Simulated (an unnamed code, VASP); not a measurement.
AgBr: VASP beside the unnamed code

```
CELL_PARAMETERS angstrom
0.00000 3.11990 3.11990
3.11990 0.00000 3.11990
3.11990 3.11990 0.00000
ATOMIC_POSITIONS crystal
Ag 0.00000 0.00000 0.00000
Br 0.75000 0.75000 0.75000
```

Measurements of this composition are mostly on another form, of space group No. 225.

Alike in both runs: task single point; functional PBE; k mesh 4 × 4 × 4; occupations gaussian, width 0.1 eV; no spin polarisation.

|  | VASP | unnamed code |
| --- | --- | --- |
| version | VASP 6.6.1 | unnamed code |
| potentials or method | VASP PAW PBE potentials, release 64 (Ag, Br) | scalar-relativistic, plane waves, PAW |
| plane-wave cutoff (eV) | 520 | 420 |
| valence electrons in the cell | 18 | 26 |

|  | VASP | unnamed code | unnamed code less VASP |
| --- | --- | --- | --- |
| gap on the k mesh at the Fermi level (eV) | 1.09 | 1.09 | 0.000 |
| least direct gap on the mesh (eV) | 1.09 | 1.09 | 0.000 |
| pressure (GPa) | 1.1 | 1.1 | +0.03 |

The two sets of potentials don't hold the same shells in valence.

Caveats: the k mesh is coarse (spacing up to 0.44 Å⁻¹), so the values aren't converged. PBE gaps usually lie below the measured ones, often by a third to a half.

Run times:

- unnamed code: 1.7 s of wall time on 1 thread (processor not recorded), started by `dft run input.yaml --threads 1 --pin off --max-ram 1331MiB --backend cpu --events-out ev --progress --plain --runs-dir out`.

Each time is that of a single run on a shared host, so it is rough. A time includes anything else that the run computed. The unnamed code was a development build.
